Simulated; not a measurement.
Runs of the program on LaGe3Rh. The structure is tetragonal, space group I4mm (No. 107). Conventional cell: a = 4.432 Å, b = 4.432 Å, c = 10.101 Å, α = 90.00°, β = 90.00°, γ = 90.00°. La (site symmetry 4mm) has 12 Ge at 3.23 to 3.46 Å and 5 Rh at 3.43 to 3.53 Å as nearest neighbours. Around Rh (site symmetry 4mm) lie 5 Ge at 2.41 to 2.45 Å. Ge (site symmetry 4mm) is surrounded by 1 Rh at 2.41 Å and 4 Ge at 2.73 Å. Ge (site symmetry 2mm) has 2 Rh at 2.45 Å and 2 Ge at 2.73 Å as nearest neighbours. The cell is a database's computed one.

| task | level | spin | cell | k mesh | smearing | points for each segment of the path | gap on the mesh (eV) | pressure (GPa) | relaxed volume (Å³/atom) | largest force (eV/Å) |
| --- | --- | --- | --- | --- | --- | --- | --- | --- | --- | --- |
| band structure | PBE | SOC, no magnetisation | as given | 7 × 7 × 7 | fermi-dirac 0.05 eV | 14 | none | 2.0 | - | 0.09 |
| band structure | PBE | off | as given | 9 × 9 × 9 | fermi-dirac 0.05 eV | 14 | none | 2.0 | - | 0.07 |
| single point | PBE | off | as given | 9 × 9 × 9 | gaussian 0.011 eV | - | none | 2.0 | - | 0.07 |
| relaxation of cell and atoms | PBE | off | relaxed | 9 × 9 × 9 | fermi-dirac 0.05 eV | - | - | 0.0 | 20.23 | 0.01 |
| band structure | PBEsol | off | as given | 9 × 9 × 9 | fermi-dirac 0.05 eV | 14 | none | (b) | - | 0.08 |
| relaxation of cell and atoms | PBEsol | off | relaxed | 9 × 9 × 9 | fermi-dirac 0.05 eV | - | none | 0.0 | 19.39 | - |
| relaxation of cell and atoms | LDA | off | relaxed | 9 × 9 × 9 | fermi-dirac 0.05 eV | - | - | 0.0 | (a) | 0.01 |
| band structure | LDA | off | as given | 9 × 9 × 9 | fermi-dirac 0.05 eV | 14 | none | -5.1 | - | 0.15 |
| band structure | LDA | SOC, no magnetisation | as given | 7 × 7 × 7 | fermi-dirac 0.05 eV | 14 | none | -5.1 | - | 0.13 |

Alike in all rows: potentials or basis built-in PAW; cutoff (eV) 420.

Task: Fill in the values left out.

Result: (a) 18.94; (b) -2.5.

Caveats: the PAW data sets come from PBE, with cores solved anew for the run's functional, which leaves a small shift of forces and pressure (some runs); spin-orbit coupling is left out, which moves the levels of the heavy elements (some runs); the plane-wave basis is chosen anew once the cell has moved, so the energies of steps on either side of that aren't comparable (some runs).

A k mesh can miss the band edges, and rows without SOC leave out spin-orbit coupling on Ge, La, Rh.

A gap of «none» marks a metal or a gap under the smearing width.

Run times: 9 timed runs behind this (inputs of 5 atoms) took 9.5 s to 3 min of wall time each (median 41 s), on 2 threads of Intel Xeon Platinum 8488C (Sapphire Rapids). For example: PBE single point, 9.5 s; PBE band structure, 23 s; PBEsol band structure, 23 s; LDA cell relaxation, 49 s; PBEsol cell relaxation, 60 s; PBE band structure with spin-orbit coupling, 3 min. Launch command: `dft run input.yaml --threads 2 --pin off --max-ram 5632MiB --backend cpu --events-out ev --progress --plain --runs-dir out`. The times give a sense of scale, and aren't a controlled comparison. The hosts were shared with other jobs. The program was a development build.
